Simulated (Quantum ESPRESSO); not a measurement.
# HgTe (Fm-3m) in Quantum ESPRESSO: reference runs

Aim: a first look at HgTe with PBE, on the cell as given and on a disturbed one.

Program: Quantum ESPRESSO 7.5. These are calculated values, not measurements. Logs are shortened: lines on timing, memory, paths and dates and some standing lists are left out, and cuts for length are marked.

### Step 1. The structure

Symmetry: Fm-3m, No. 225, cubic system. The conventional cell has a = 6.360 Å, b = 6.360 Å, c = 6.360 Å, α = 90.00°, β = 90.00°, γ = 90.00°. Hg (site symmetry m-3m) has 6 Te at 3.18 Å as nearest neighbours. Around Te (site symmetry m-3m) lie 6 Hg at 3.18 Å.

Measurements of this composition are mostly on another form, of space group No. 216.

### Step 2. Single point, PBE

pw.in reads:

```
&CONTROL
  calculation = 'scf'
  prefix = 'pwscf'
  outdir = './tmp'
  pseudo_dir = './pseudo'
  tprnfor = .true.
  tstress = .true.
  disk_io = 'low'
/
&SYSTEM
  ibrav = 0
  nat = 2
  ntyp = 2
  ecutwfc = 60
  ecutrho = 440
  nbnd = 20
  occupations = 'smearing'
  smearing = 'fd'
  degauss = 0.00367493
/
&ELECTRONS
  conv_thr = 4d-10
  electron_maxstep = 120
  mixing_beta = 0.5
/
ATOMIC_SPECIES
Hg   200.5920 Hg_ONCV_PBE-1.0.oncvpsp.upf
Te   127.6000 Te_pbe_v1.uspp.F.UPF
CELL_PARAMETERS angstrom
   0.0000000000    3.1800000000    3.1800000000
   3.1800000000    0.0000000000    3.1800000000
   3.1800000000    3.1800000000    0.0000000000
ATOMIC_POSITIONS crystal
Hg     0.0000000000    0.0000000000    0.0000000000
Te     0.5000000000    0.5000000000    0.5000000000
K_POINTS automatic
7 7 7 0 0 0
```

pp_density.in reads:

```
&INPUTPP
  prefix = 'pwscf'
  outdir = './tmp'
  filplot = 'density.dat'
  plot_num = 0
/
&PLOT
  nfile = 1
  filepp(1) = 'density.dat'
  iflag = 3
  output_format = 6
  fileout = 'density.cube'
/
```

pp_potential.in reads:

```
&INPUTPP
  prefix = 'pwscf'
  outdir = './tmp'
  filplot = 'potential.dat'
  plot_num = 11
/
&PLOT
  nfile = 1
  filepp(1) = 'potential.dat'
  iflag = 3
  output_format = 6
  fileout = 'potential.cube'
/
```

Potentials or basis: SSSP 1.3 efficiency PBE.

Started as:

```console
OMP_NUM_THREADS=1 pw.x -in pw.in > pw.out
OMP_NUM_THREADS=1 pp.x -in pp_density.in > pp_density.out
OMP_NUM_THREADS=1 pp.x -in pp_potential.in > pp_potential.out
```

pw.out:

```text
This program is part of the open-source Quantum ESPRESSO suite
     for quantum simulation of materials; please cite
         "P. Giannozzi et al., J. Phys.:Condens. Matter 21 395502 (2009);
         "P. Giannozzi et al., J. Phys.:Condens. Matter 29 465901 (2017);
         "P. Giannozzi et al., J. Chem. Phys. 152 154105 (2020);
     in publications or presentations arising from this work. More details at

     Message from routine setup:
     using ibrav=0 with symmetry is DISCOURAGED, use correct ibrav instead

     G-vector sticks info
     --------------------
     sticks:   dense  smooth     PW     G-vecs:    dense   smooth      PW
     Sum        2197    1189    349                67529    27317    4285

     Using Slab Decomposition

     bravais-lattice index     =            0
     lattice parameter (alat)  =       8.4985  a.u.
     unit-cell volume          =     434.0182 (a.u.)^3
     number of atoms/cell      =            2
     number of atomic types    =            2
     number of electrons       =        26.00
     number of Kohn-Sham states=           20
     kinetic-energy cutoff     =      60.0000  Ry
     charge density cutoff     =     440.0000  Ry
     scf convergence threshold =      4.0E-10
     mixing beta               =       0.5000
     number of iterations used =            8  plain     mixing
     Exchange-correlation= SLA  PW   PBE  PBE
                           (   1   4   3   4   0   0   0)

     celldm(1)=   8.498475  celldm(2)=   0.000000  celldm(3)=   0.000000
     celldm(4)=   0.000000  celldm(5)=   0.000000  celldm(6)=   0.000000

     crystal axes: (cart. coord. in units of alat)
               a(1) = (   0.000000   0.707107   0.707107 )
               a(2) = (   0.707107   0.000000   0.707107 )
               a(3) = (   0.707107   0.707107   0.000000 )

     reciprocal axes: (cart. coord. in units 2 pi/alat)
               b(1) = ( -0.707107  0.707107  0.707107 )
               b(2) = (  0.707107 -0.707107  0.707107 )
               b(3) = (  0.707107  0.707107 -0.707107 )

     PseudoPot. # 1 for Hg read from file:
     Hg_ONCV_PBE-1.0.oncvpsp.upf
     Pseudo is Norm-conserving, Zval = 20.0
     Generated using ONCVPSP code by D. R. Hamann
     Using radial grid of 1262 points,  8 beta functions with:
                l(1) =   0
                l(2) =   0
                l(3) =   1
                l(4) =   1
                l(5) =   2
                l(6) =   2
                l(7) =   3
                l(8) =   3

     PseudoPot. # 2 for Te read from file:
     Te_pbe_v1.uspp.F.UPF
     Pseudo is Ultrasoft + core correction, Zval =  6.0
     Generated by new atomic code, or converted to UPF format
     Using radial grid of  891 points,  5 beta functions with:
                l(1) =   0
                l(2) =   0
                l(3) =   1
                l(4) =   1
                l(5) =   2
     Q(r) pseudized with  6 coefficients,  rinner =    1.800   1.800   1.800
                                                       1.800   1.800

     atomic species   valence    mass     pseudopotential
     Hg               20.00   200.59200     Hg( 1.00)
     Te                6.00   127.60000     Te( 1.00)

     48 Sym. Ops., with inversion, found

   Cartesian axes

     site n.     atom                  positions (alat units)
         1        Hg     tau(   1) = (   0.0000000   0.0000000   0.0000000  )
         2        Te     tau(   2) = (   0.7071068   0.7071068   0.7071068  )

     number of k points=    20  Fermi-Dirac smearing, width (Ry)=  0.0037
                       cart. coord. in units 2pi/alat
        k(    1) = (   0.0000000   0.0000000   0.0000000), wk =   0.0058309
        k(    2) = (   0.1010153   0.1010153  -0.1010153), wk =   0.0466472
        k(    3) = (   0.2020305   0.2020305  -0.2020305), wk =   0.0466472
        k(    4) = (   0.3030458   0.3030458  -0.3030458), wk =   0.0466472
        k(    5) = (   0.2020305  -0.0000000   0.0000000), wk =   0.0349854
        k(    6) = (   0.3030458   0.1010153  -0.1010153), wk =   0.1399417
[... 12 lines left out ...]
        k(   19) = (  -0.1010153  -0.5050763   0.7071068), wk =   0.1399417
        k(   20) = (   0.0000000  -0.4040610   0.6060915), wk =   0.1399417

     Dense  grid:    67529 G-vectors     FFT dimensions: (  60,  60,  60)

     Smooth grid:    27317 G-vectors     FFT dimensions: (  45,  45,  45)

     Initial potential from superposition of free atoms

     starting charge      25.9997, renormalised to      26.0000
     Starting wfcs are   14 randomized atomic wfcs +    6 random wfcs

     Self-consistent Calculation

     iteration #  1     ecut=    60.00 Ry     beta= 0.50
     Davidson diagonalization with overlap
     ethr =  1.00E-02,  avg # of iterations =  6.0

     Threshold (ethr) on eigenvalues was too large:
     Diagonalizing with lowered threshold

     Davidson diagonalization with overlap
     ethr =  1.79E-04,  avg # of iterations =  5.7

     total energy              =    -336.62207660 Ry
     estimated scf accuracy    <       0.04613163 Ry
[... 12 lines left out ...]
     total energy              =    -336.63764856 Ry
     estimated scf accuracy    <       0.00049470 Ry

     iteration #  4     ecut=    60.00 Ry     beta= 0.50
     Davidson diagonalization with overlap
     c_bands:  1 eigenvalues not converged
     ethr =  1.90E-06,  avg # of iterations =  5.2

     total energy              =    -336.63770944 Ry
     estimated scf accuracy    <       0.00002673 Ry

     iteration #  5     ecut=    60.00 Ry     beta= 0.50
     Davidson diagonalization with overlap
     ethr =  1.03E-07,  avg # of iterations =  2.6
[... 32 lines left out ...]
     iteration # 10     ecut=    60.00 Ry     beta= 0.50
     Davidson diagonalization with overlap
     ethr =  2.90E-12,  avg # of iterations =  3.3

     End of self-consistent calculation

          k = 0.0000 0.0000 0.0000 (  3479 PWs)   bands (ev):

  -106.9694 -55.2797 -55.2797 -55.2797  -3.6789   1.3039   1.3039   1.3577
     1.3577   1.3577   6.1916   7.0318   7.0318   7.0318  15.1361  15.1361
    15.1361  15.2294  15.2294  15.2294

          k = 0.1010 0.1010-0.1010 (  3422 PWs)   bands (ev):
[... 85 lines left out ...]
  -106.9694 -55.2798 -55.2798 -55.2798  -2.8689   1.2776   1.3201   1.4948
     1.5214   1.8434   4.1533   4.2624   5.9946   6.7424  12.8451  15.3287
    15.6685  15.9012  19.1194  20.2703

          k = 0.4041 0.2020 0.0000 (  3408 PWs)   bands (ev):

  -106.9694 -55.2798 -55.2798 -55.2797  -3.0291   1.1648   1.2196   1.3171
     1.4493   1.4830   3.5979   5.9528   7.0380   8.7133  12.2684  13.3845
    13.4651  15.6360  18.3135  18.9176

          k =-0.2020-0.4041 0.6061 (  3404 PWs)   bands (ev):
[... 13 lines left out ...]
  -106.9694 -55.2798 -55.2798 -55.2798  -2.8012   1.1745   1.3248   1.3891
     1.5174   1.7250   3.5466   4.7953   5.6261   8.7924  12.3217  13.9784
    14.5606  16.7209  17.7414  19.9655

     the Fermi energy is     7.5990 ev

!    total energy              =    -336.63771875 Ry
     estimated scf accuracy    <          2.3E-10 Ry
     smearing contrib. (-TS)   =      -0.00062123 Ry
     internal energy E=F+TS    =    -336.63709751 Ry

     The total energy is F=E-TS. E is the sum of the following terms:
     one-electron contribution =    -217.42904637 Ry
     hartree contribution      =     110.66199164 Ry
     xc contribution           =     -41.78450711 Ry
     ewald contribution        =    -188.08553567 Ry

     convergence has been achieved in  10 iterations

     Forces acting on atoms (cartesian axes, Ry/au):

     atom    1 type  1   force =     0.00000000    0.00000000   -0.00000000
     atom    2 type  2   force =     0.00000000   -0.00000000   -0.00000000

     Total force =     0.000000     Total SCF correction =     0.000000

     Computing stress (Cartesian axis) and pressure

          total   stress  (Ry/bohr**3)                   (kbar)     P=      -38.58
  -0.00026225   0.00000000   0.00000000          -38.58        0.00        0.00
   0.00000000  -0.00026225   0.00000000            0.00      -38.58        0.00
   0.00000000   0.00000000  -0.00026225            0.00        0.00      -38.58

=------------------------------------------------------------------------------=
   JOB DONE.
=------------------------------------------------------------------------------=
```

pp_density.out:

```text
This program is part of the open-source Quantum ESPRESSO suite
     for quantum simulation of materials; please cite
         "P. Giannozzi et al., J. Phys.:Condens. Matter 21 395502 (2009);
         "P. Giannozzi et al., J. Phys.:Condens. Matter 29 465901 (2017);
         "P. Giannozzi et al., J. Chem. Phys. 152 154105 (2020);
     in publications or presentations arising from this work. More details at

     IMPORTANT: XC functional enforced from input :
     Exchange-correlation= PBE
                           (   1   4   3   4   0   0   0)
     Any further DFT definition will be discarded
     Please, verify this is what you really want

     G-vector sticks info
     --------------------
     sticks:   dense  smooth     PW     G-vecs:    dense   smooth      PW
     Sum        2197    1189    349                67529    27317    4285

     Using Slab Decomposition

     Calling punch_plot, plot_num =   0
     Writing data to file  density.dat
     Reading data from file  density.dat

     Writing data to be plotted to file density.cube
     Plot Type: 3D                     Output format: Gaussian cube

=------------------------------------------------------------------------------=
   JOB DONE.
=------------------------------------------------------------------------------=
```

pp_potential.out:

```text
This program is part of the open-source Quantum ESPRESSO suite
     for quantum simulation of materials; please cite
         "P. Giannozzi et al., J. Phys.:Condens. Matter 21 395502 (2009);
         "P. Giannozzi et al., J. Phys.:Condens. Matter 29 465901 (2017);
         "P. Giannozzi et al., J. Chem. Phys. 152 154105 (2020);
     in publications or presentations arising from this work. More details at

     IMPORTANT: XC functional enforced from input :
     Exchange-correlation= PBE
                           (   1   4   3   4   0   0   0)
     Any further DFT definition will be discarded
     Please, verify this is what you really want

     G-vector sticks info
     --------------------
     sticks:   dense  smooth     PW     G-vecs:    dense   smooth      PW
     Sum        2197    1189    349                67529    27317    4285

     Using Slab Decomposition

     Calling punch_plot, plot_num =  11
     Writing data to file  potential.dat
     Reading data from file  potential.dat

     Writing data to be plotted to file potential.cube
     Plot Type: 3D                     Output format: Gaussian cube

=------------------------------------------------------------------------------=
   JOB DONE.
=------------------------------------------------------------------------------=
```

Wall time 41 s (1 thread of Arm Neoverse V1, shared host); peak memory 0.25 GiB.

Results:

```yaml
Free_energy: -4580.1895 eV
Pressure: -3.9 GPa
Band_gap_on_the_k_mesh: none (metal or under the smearing width)
```

Levels at points of the mesh, in eV from the Fermi level:
```
           k point  band 11  band 12  band 13  band 14  band 15  band 16
(0.00, 0.00, 0.00)    -1.41    -0.57    -0.57    -0.57     7.54     7.54
```

Spin-orbit coupling is left out, which matters for the levels of Hg, Te.

### Step 3. Single point, PBE (atoms moved at random, drawn with an rms of 0.05 Å)

pw.in, as its differences from that of step 2:

```diff
@@ -7,3 +7,3 @@
   tstress = .true.
-  disk_io = 'low'
+  disk_io = 'nowf'
 /
@@ -33,4 +33,4 @@
 ATOMIC_POSITIONS crystal
-Hg     0.0000000000    0.0000000000    0.0000000000
-Te     0.5000000000    0.5000000000    0.5000000000
+Hg    -0.0164790000    0.0158170000    0.0132170000
+Te     0.5032390000    0.5090310000    0.4889780000
 K_POINTS automatic
```

Potentials or basis: SSSP 1.3 efficiency PBE.

Started as:

```console
OMP_NUM_THREADS=1 pw.x -in pw.in > pw.out
```

Wall time 4.4 min (1 thread of Arm Neoverse V1, shared host); peak memory 0.4 GiB.

Results (log left out):

```
Free energy            : -4580.1855 eV
Pressure               : -3.7 GPa
Largest force          : 0.076 eV/Å
Band gap on the k mesh : none (metal or under the smearing width)
```

Forces in eV/Å, atoms in the order of the input:
```
Hg  -0.070 -0.009  0.026
Te   0.070  0.009 -0.026
```

Stress tensor (GPa, compression positive):
```
-3.57 -0.01  0.01
-0.01 -3.84  0.00
 0.01  0.00 -3.80
```

Levels at points of the mesh, in eV from the Fermi level:
| k point | band 11 | band 12 | band 13 | band 14 | band 15 | band 16 |
| --- | --- | --- | --- | --- | --- | --- |
| (0.00, 0.00, 0.00) | -1.40 | -0.56 | -0.55 | -0.54 | 7.28 | 7.31 |
